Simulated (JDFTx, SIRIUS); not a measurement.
# MgSe: 3 runs at one level of theory

```
Se Mg
1.0
     0.00000    2.96893    2.96893
     2.96893    0.00000    2.96893
     2.96893    2.96893    0.00000
Se Mg
1 1
Direct
  0.75000 0.75000 0.75000
  0.00000 0.00000 0.00000
```

The cell comes from a database or a generator and needn't be the stable form of this composition.

Alike in all runs: task equation of state; functional PBEsol; k mesh 8 × 8 × 8; occupations fermi-dirac, width 0.05 eV; no spin polarisation; no spin-orbit coupling.

```json
{"program and potentials": "SIRIUS, all-electron FP-LAPW, apw+lo standard", "plane-wave cutoff (eV)": "-", "notes": "-", "equilibrium volume (Å³/atom)": "26.15", "bulk modulus (GPa)": "47.5"}
{"program and potentials": "SIRIUS, PseudoDojo 0.4.1 PBEsol standard (scalar relativistic)", "plane-wave cutoff (eV)": "1177", "notes": "-", "equilibrium volume (Å³/atom)": "26.17", "bulk modulus (GPa)": "47.5"}
{"program and potentials": "JDFTx, PseudoDojo-SR-PBEsol-0.4.1-standard with smoothed tails", "plane-wave cutoff (eV)": "1170", "notes": "-", "equilibrium volume (Å³/atom)": "26.17", "bulk modulus (GPa)": "47.5"}
```

The equilibrium volume spans 26.15 (SIRIUS, all-electron FP-LAPW, apw+lo standard) to 26.17 Å³/atom (JDFTx, PseudoDojo-SR-PBEsol-0.4.1-standard with smoothed tails), with all-electron results at 26.15. All agree on the bulk modulus.

Differences between rows come from potentials, basis sets and numerical settings, since the functional is the same but for its coding. Runs on potential files found faulty are left out.
